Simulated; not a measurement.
Li2O: the effect of functional

Crystal: Li2O.

```
O Li
1.0
     0.00000    2.34226    2.34226
     2.34226    0.00000    2.34226
     2.34226    2.34226    0.00000
O Li
1 2
Direct
  0.00000 0.00000 0.00000
  0.25000 0.25000 0.25000
  0.75000 0.75000 0.75000
```

The cell comes from a database or a generator and needn't be the stable form of this composition.

The cell isn't the ideal one: volume scaled by 1.02.

Alike in all runs:

| Property | Result |
| --- | --- |
| Program | unnamed code |
| Task | single point |
| Potentials or basis | all-electron LAPW, scalar-relativistic |
| Basis error allowed | 0.002 eV/atom |
| k mesh | 10 × 10 × 10 |
| Occupations | fermi-dirac, width 0.05 eV |
| Spin | no spin polarisation |

Q: One run gave: gap on the mesh 4.75 eV; pressure -5.0 GPa. Which functional did it use?
A. LDA
B. r2SCAN
C. PBEsol

A: C.

| functional | cutoff | gap on the mesh (eV) | pressure (GPa) |
| --- | --- | --- | --- |
| LDA | 249 eV (chosen from the basis error) | 4.73 | -9.1 |
| PBEsol | 250 eV (chosen from the basis error) | 4.75 | -5.0 |
| r2SCAN | 250 eV (chosen from the basis error) | 5.61 | -5.5 |

A k mesh can miss the band edges.

Runs at the PBE level aren't shown here.

Wall times with 3 atoms in the input: LDA single point, 1.3 s; PBEsol single point, 1.3 s; r2SCAN single point, 1.6 s. They ran on 2 threads of Intel Xeon 6975P-C (Granite Rapids). Each time covers all that its run computed. The hosts were shared, so the times are rough. The program was a development build.
